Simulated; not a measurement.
# Run times of several calculations on SiC with Bi replacing C

SiC with Bi replacing C, cell charge -1. Cell: 48 atoms, space group P3m1, a = 6.190 Å, b = 6.190 Å, c = 15.170 Å, α = 90.00°, β = 90.00°, γ = 120.00°.

All runs are DFT with the program on 1 thread of Arm Neoverse V1 (aarch64; 8 cores open to the job, memory cap 3.0 GiB, no GPU), a shared host.

Task: Rank the runs by wall time, shortest first.
A. single point at relaxed positions, r2SCAN, 500 eV, 4×4×2 k-points, smearing 0.01 eV
B. single point, PBE, 420 eV, 4×4×2 k-points, smearing 0.01 eV
C. relaxation of the ions, PBE, 420 eV, 4×4×2 k-points, smearing 0.01 eV

Result: B (2.2 min, 1.1 GiB), A (3.7 min, 2 GiB), C (8.7 min, 1.2 GiB).
